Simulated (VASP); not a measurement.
Runs of VASP 6.6.1 on TaP. It takes space group I4_1md (No. 109, tetragonal). The conventional cell has a = 3.325 Å, b = 3.325 Å, c = 11.401 Å, α = 90.00°, β = 90.00°, γ = 90.00°. Ta (site symmetry 2mm) is surrounded by 6 P at 2.53 to 2.54 Å. Around P (site symmetry 2mm) lie 6 Ta at 2.53 to 2.54 Å. The cell is a database's computed one.

| task | level | potentials or basis | cell | cutoff (eV) | smearing | gap on the mesh (eV) | pressure (GPa) | relaxed volume (Å³/atom) | largest force (eV/Å) |
| --- | --- | --- | --- | --- | --- | --- | --- | --- | --- |
| relaxation of cell and atoms | PBE | VASP PAW PBE potentials, release 64 (Ta_sv_GW, P_GW) | relaxed | 630 | fermi-dirac 0.05 eV | none | 0.0 | 15.89 | 0.01 |
| relaxation of cell and atoms | PBE | VASP PAW PBE potentials, release 64 (Ta, P) | relaxed | 580 | fermi-dirac 0.05 eV | none | 0.0 | 15.86 | 0.01 |
| single point | PBE | VASP PAW PBE potentials, release 64 (Ta_pv, P) | as given | 520 | gaussian 0.016 eV | none | 1.8 | - | 0.01 |
| relaxation of cell and atoms | PBE | VASP PAW PBE potentials, release 64 (Ta_pv, P) | relaxed | 600 | fermi-dirac 0.05 eV | none | 0.0 | 15.89 | - |
| band structure | PBE | VASP PAW PBE potentials, release 64 (Ta, P) | as given | 500 | fermi-dirac 0.05 eV | - | 1.4 | - | (b) |
| relaxation of cell and atoms | PBE | VASP PAW PBE potentials, release 64 (Ta_sv_GW, P_GW) | relaxed | 680 | fermi-dirac 0.05 eV | none | 0.0 | (a) | - |

Alike in all rows: no spin polarisation; k mesh 11 × 11 × 11.

Task: Estimate the missing entries.

Result: (a) 15.88; (b) 0.02.

Caveats: spin-orbit coupling is left out, which moves the levels of the heavy elements (some runs).

A k mesh can miss the band edges, and the runs leave out spin-orbit coupling on Ta.

A gap of «none» marks a metal or a gap under the smearing width.

The runs don't all hold the same shells in valence.

Wall time of the runs with 4 atoms in the input: PBE band structure, 6.4 min; PBE single point, 14 min; PBE cell relaxation (4 runs), 13 to 47 min each. They ran on one MPI rank of Intel Xeon Platinum 8488C (Sapphire Rapids). Launch command: `mpirun -np 1 vasp_std > vasp.out`. The times give a sense of scale, and aren't a controlled comparison. The hosts were shared, so the times are rough.
